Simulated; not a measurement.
input.yaml for CaP₂Rh₂

```yaml
crystal:
  lattice:
    - [-2.007776695, 2.007776695, 4.8337190747]
    - [2.007776695, -2.007776695, 4.8337190747]
    - [2.007776695, 2.007776695, -4.8337190747]
  atoms:
    - { symbol: Ca, position: [0.0, 0.0, 0.0] }
    - { symbol: P, position: [0.61553446, 0.61553446, 0.0] }
    - { symbol: P, position: [0.38446554, 0.38446554, 0.0] }
    - { symbol: Rh, position: [0.75, 0.25, 0.5] }
    - { symbol: Rh, position: [0.25, 0.75, 0.5] }
basis:
  ecutwfc: 420
kpoints:
  mp_grid: { kspacing: 1.2 }
  band_path: { path: [[0, 0, 0], [0.5, 0, 0], [0.5, 0.5, 0.5]], npoints: 4 }
hamiltonian:
  xc: pbe
scf:
  occupations: { method: gaussian, width: 0.1 }
output:
  forces: true
  stress: true
  eigenvalues: true
```

Command:

```bash
dft run input.yaml --threads 1 --pin off --max-ram 1331MiB --backend cpu --events-out ev --progress --plain --runs-dir out
```

Output, shortened (HF is the Harris–Foulkes energy, dr2 the density residual in eV):

```text
Pseudopotential: Ca, paw, valence charge 10, recommended cutoff 420 eV (normal)
Pseudopotential: P, paw, valence charge 5, recommended cutoff 420 eV (normal)
Pseudopotential: Rh, paw, valence charge 17, recommended cutoff 420 eV (normal)
Crystal: 5 atoms, lattice volume = 77.942 Å³
Basis set: ecut = 420 eV, 1509 PW (Γ), exchange–correlation on 80×80×80 points (8 copies of the dense FFT grid, shifted against one another)
Bands: 33, of which v1, the nominal top of the filled ones, is band 27 counted from 1 (26 counted from 0)
Symmetry: 16 space group operations
Space group: I4/mmm (ITA 139), of the structure as read, at distance tolerance 4.3e-5 Å
k-points: 4 of 8
Initial density: superposition of atomic densities, corrected by the library's trained network
SCF iter   1: HF=-16139.134594 eV  Δρ=1.10e-2  dr2=4.28e-2
SCF iter   2: HF=-16139.129079 eV  Δρ=5.61e-3  dr2=1.50e-2
SCF iter   3: HF=-16139.126718 eV  Δρ=1.20e-3  dr2=1.13e-3
SCF iter   4: HF=-16139.126724 eV  Δρ=4.13e-4  dr2=1.21e-4
SCF iter   5: HF=-16139.126735 eV  Δρ=1.40e-4  dr2=1.59e-5
SCF iter   6: HF=-16139.126728 eV  Δρ=7.12e-5  dr2=2.28e-6
SCF iter   7: HF=-16139.126727 eV  Δρ=1.98e-5  dr2=4.10e-7
SCF iter   8: F=-16139.126727 eV  HF=-16139.126727 eV  Δρ=4.67e-6  dr2=2.17e-8
SCF 1 converged in 8 iterations: F = -16139.126727 eV  dr2 = 2.17e-8
SCF converged after 8 iterations
Free energy (F): -16139.126727 eV
E sigma→0 (E₀):  -16139.112995 eV
Entropy (-TS):   -0.027464 eV (-5.493 meV/atom)
Fermi energy:    15.235039 eV
--- Forces (eV/Å), atoms counted from 1 ---
  atom   1  Ca     0.00000000     0.00000000    -0.00000000
  atom   2  P      0.00000000     0.00000000     0.00664240
  atom   3  P      0.00000000     0.00000000    -0.00664240
  atom   4  Rh    -0.00000000     0.00000000     0.00000000
  atom   5  Rh     0.00000000     0.00000000     0.00000000
--- Stress (GPa, compression-positive) ---
        0.512154       0.000000       0.000000
        0.000000       0.512154       0.000000
        0.000000       0.000000      -0.286045
  P = ⅓ Tr σ = 0.2461 GPa (2.461 kbar)
```

Settings here are deliberately varied, not converged.

Time and hardware: of two timed runs behind this (PBE single point; inputs of 5 atoms), the shorter took 7.2 s of wall time and the longer 15 s, on one thread (processor not recorded). The program was a development build.
